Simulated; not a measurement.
Crystal: TaRu.

```
Ta Ru
1.0
     1.65412   -2.34161    0.00000
     1.65412    2.34161    0.00000
     0.00000    0.00000    4.16242
Ta Ru
1 1
Direct
  0.50000 0.50000 0.50000
  0.00000 0.00000 0.00000
```

The cell comes from a database or a generator and needn't be the stable form of this composition.

Base run:

```yaml
Program: an electronic-structure code
Functional: r2SCAN
Potentials_or_basis: built-in PAW
Cutoff: "500 eV (not typed: the program's choice for these potentials)"
k_mesh: 10 × 10 × 7
Occupations: fermi-dirac, width 0.05 eV
Spin: no spin polarisation
```

Its results: band gap on the k mesh none (metal or under the smearing width); pressure -5.1 GPa.

The run is repeated on the same cell with these changes: functional from r2SCAN to BLYP; cutoff from 500 eV (not typed: the program's choice for these potentials) to 420 eV (not typed: the program's choice for these potentials). What comes out?

Band gap on the k mesh none (metal or under the smearing width); pressure 8.4 GPa.

Caveats: spin-orbit coupling is left out, which moves the levels of the heavy elements; the PAW data sets come from PBE, with cores solved anew for the run's functional, which leaves a small shift of forces and pressure.

Wall-clock times with 2 atoms in the input: BLYP band structure, 4.9 s; r2SCAN band structure, 10 s. They ran on 2 threads of Arm Neoverse V1. The times give a sense of scale, and aren't a controlled comparison. The hosts were shared with other jobs. The program was a development build.
